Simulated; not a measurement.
## SrPb3: what symmetry allows forces and stress to be

```yaml
crystal:
  lattice:
    - [4.83161, 0.10010, -0.06616]
    - [0.10010, 4.83161, 0.06616]
    - [-0.06616, 0.06616, 4.91263]
  atoms:
    - { symbol: Sr, position: [0.02827, 0.02827, 0.00000] }
    - { symbol: Pb, position: [0.99167, 0.52286, 0.45796] }
    - { symbol: Pb, position: [0.52286, 0.99167, 0.54204] }
    - { symbol: Pb, position: [0.45720, 0.45720, 0.00000] }
```

Computed with DFT PBE, scalar-relativistic, plane waves, PAW.

Cutoff 420 eV; k points 8×8×8 on the computed 4-atom cell (Γ-centred); Gaussian smearing, width 0.10 eV; no spin polarisation.

This distorted cell has space group C2, with 2 operations.

Problem. Without a calculation: in which directions can each atom feel a force?

Solution. A force must be left unchanged by every operation that keeps its atom in place, so it lies in the space that those operations leave fixed. Atoms that the group maps onto each other feel forces of one size.
```json
{"atom": "Sr1", "site symmetry": "2", "operations at the site": "2", "equivalent to atom": "1", "allowed force (Cartesian)": "along (0.71, 0.71, 0.00)"}
{"atom": "Pb2", "site symmetry": "1", "operations at the site": "1", "equivalent to atom": "2", "allowed force (Cartesian)": "any direction"}
{"atom": "Pb3", "site symmetry": "1", "operations at the site": "1", "equivalent to atom": "2", "allowed force (Cartesian)": "any direction"}
{"atom": "Pb4", "site symmetry": "2", "operations at the site": "2", "equivalent to atom": "4", "allowed force (Cartesian)": "along (0.71, 0.71, 0.00)"}
```

That leaves 5 independent force components of 12, tied by 1 condition that the forces sum to zero, so 4 remain. A relaxation in this cell that keeps the symmetry moves the atoms in these directions alone.

Problem. And the stress tensor?

Solution. It must be invariant under the point group, which leaves 4 independent components: xx = yy. Further linear relations between components hold in this frame.

Problem. Do the computed values obey this?

Solution. Yes. Forces (eV/Å):
```
Sr1 -0.981 -0.981  0.000
Pb2 -0.077 -0.159  0.640
Pb3 -0.159 -0.077 -0.640
Pb4  1.217  1.217  0.000
```

Stress (GPa, compression positive, xx yy zz yz xz xy): 8.01 8.01 5.57 0.10 -0.10 0.23. The program imposes the same operations on density, forces and stress, so this confirms the analysis and is no independent test of the calculation.

Spin–orbit coupling is left out, which can shift energies with elements as heavy as these.

Cost: 1 run of about 1.7 core-minutes, on Arm Neoverse N1 (shared hosts).